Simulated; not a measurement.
## ScAg: the change of energy less free atoms and pressure with volume scale

All results are calculated. Periodic Kohn-Sham DFT of a crystal at fixed atoms, scaled to volume_scale times the given cell; pressure positive in compression, energy less spherical unpolarised free atoms, largest_vzz the field gradient of largest size among the nuclei.

The cell before it is scaled or strained (space group Pm-3m, No. 221):
```
ScAg
1.0
      3.4120     0.0000     0.0000
      0.0000     3.4120     0.0000
      0.0000     0.0000     3.4120
Sc Ag
1 1
Direct
  0.50000 0.50000 0.50000
  0.00000 0.00000 0.00000
```

Settings of every row: method all-electron LAPW; functional PBE; relativity scalar; k mesh 10x10x10; filling fermi-dirac; smearing width 0.05 eV; basis error target 0.5 meV/atom; nucleus gaussian.

Atom start moment: 0 on all atoms.

| row | volume scale | V (Å³/atom) | energy less free atoms (eV/atom) | pressure (GPa) |
| --- | --- | --- | --- | --- |
| 1 | 0.9405 | 18.679 | -3.8895 | 8.331 |
| 2 | 0.97 | 19.265 | -3.9137 | 4.947 |
| 3 | 1 | 19.861 | -3.9265 | 2.016 |
| 4 | 1.03 | 20.457 | ? | ? |
| 5 | 1.06 | 21.052 | -3.9234 | -2.587 |

Question: what energy less free atoms and pressure should row 4 give?

Worked fit of energy less free atoms. Take u = (V_r/V)^(2/3) − 1 with V_r = 19.563 Å³ an atom, which is twice the finite (Eulerian) strain; such expansions in the strain, on which the Birch-Murnaghan equation of state is built, carry the rest volume and the bulk modulus. The shown rows have u = 0.03131, 0.01029, -0.01003, -0.04773. Least squares give energy less free atoms = −3.92145 + 0.632 × u + 12.39 × u² eV/atom; a straight line predicts inner rows, each left out in turn, worse (root mean square 0.012 against 0.00012 eV/atom). The rows lie off it by 0.0000, -0.0001, 0.0000, 0.0000. Its lowest point lies at u = -0.0255, or V = 20.34 Å³ an atom, and the curvature there gives the bulk modulus at fixed shape and fractions, B = (4/9)(1 + u)² E″(u)/V = 82.4 GPa. The withheld row has u = -0.02935, so the fit gives −3.92145 + 0.632 × (-0.02935) + 12.39 × (-0.02935)² = -3.9293 eV/atom.

The calculation gave -3.9292 eV/atom. The fit lies 0.0001 eV/atom (0.25 % of the column's range) below it, one unit of the last digit.

Worked fit of pressure. Take u = (V_r/V)^(2/3) − 1 with V_r = 19.563 Å³ an atom, which is twice the finite (Eulerian) strain; such expansions in the strain, on which the Birch-Murnaghan equation of state is built, carry the rest volume and the bulk modulus. The shown rows have u = 0.03131, 0.01029, -0.01003, -0.04773. Least squares give pressure = 3.4229 + 144.506 × u + 389.76 × u² GPa; a straight line predicts inner rows, each left out in turn, worse (root mean square 0.38 against 0.0084 GPa). The rows lie off it by 0.002, -0.004, 0.003, -0.001. The pressure vanishes at u = -0.0254, or V = 20.33 Å³ an atom, and there the bulk modulus at fixed shape and fractions is B = −V dP/dV = (2/3)(1 + u) dP/du = 81 GPa. The withheld row has u = -0.02935, so the fit gives 3.4229 + 144.506 × (-0.02935) + 389.76 × (-0.02935)² = -0.483 GPa.

The calculation gave -0.473 GPa. The fit lies 0.010 GPa (2.1 % of the value, 0.092 % of the column's range) below it; its largest miss of a shown row is 0.004 GPa.

Timing: 5 timed runs behind this (inputs of 2 atoms) took 22 to 29 s of wall time each (median 24 s), on one thread (processor not recorded). The program was a development build.
